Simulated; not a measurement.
The calculation used DFT PBE, scalar-relativistic, plane waves, PAW. Settings: cutoff 420 eV, Γ-centred meshes spaced at most about 0.3 Å⁻¹ (2π included), Gaussian smearing. No spin polarisation.

All energies are static (0 K, no zero-point motion).

**Question.** Order these relaxed structures of Bi₂S₃ by energy, lowest first, with the energy over the lowest of them.
A.

Space group P-42_1m (No. 113). a = 7.920 Å, b = 7.920 Å, c = 3.988 Å, α = 90.00°, β = 90.00°, γ = 90.00°
| atom | site | symmetry | x | y | z |
| --- | --- | --- | --- | --- | --- |
| Bi | 4e | ..m | 0.6993 | 0.1993 | 0.9300 |
| S | 2a | -4.. | 0.5000 | 0.5000 | 0.0000 |
| S | 4e | ..m | 0.8596 | 0.3596 | 0.4546 |

B.

Space group Pnma (No. 62). a = 11.838 Å, b = 4.020 Å, c = 11.189 Å, α = 90.00°, β = 90.00°, γ = 90.00°
```
atom  site  symmetry       x       y       z
  Bi    4c       .m. 0.0209  0.2500  0.3270
  Bi    4c       .m. 0.1543  0.7500  0.0324
   S    4c       .m. 0.4531  0.7500  0.3701
   S    4c       .m. 0.1223  0.7500  0.4460
   S    4c       .m. 0.7100  0.2500  0.3097
```

**Answer.** B (0 meV/atom), A (162 meV/atom). Counting S atoms around Bi (those within 1.25 times the shortest such distance or 1.15 times the sum of covalent radii; a plus sign parts nearer from farther groups; a slash parts the counts of unlike sites): B has Bi 5/3+3; A has Bi 4+2. Origin: A, invented; B, reached from a Materials Project cell.

No dispersion correction is applied, so the spacing and binding between layers, chains or molecules are poorly described (Pnma), and this can change margins and order among such cells. These runs have no spin–orbit coupling, which can matter for Bi. Cells relaxed within their symmetry can be saddle points. Some types were kept out of the candidates beforehand, so the set may lack a known form.
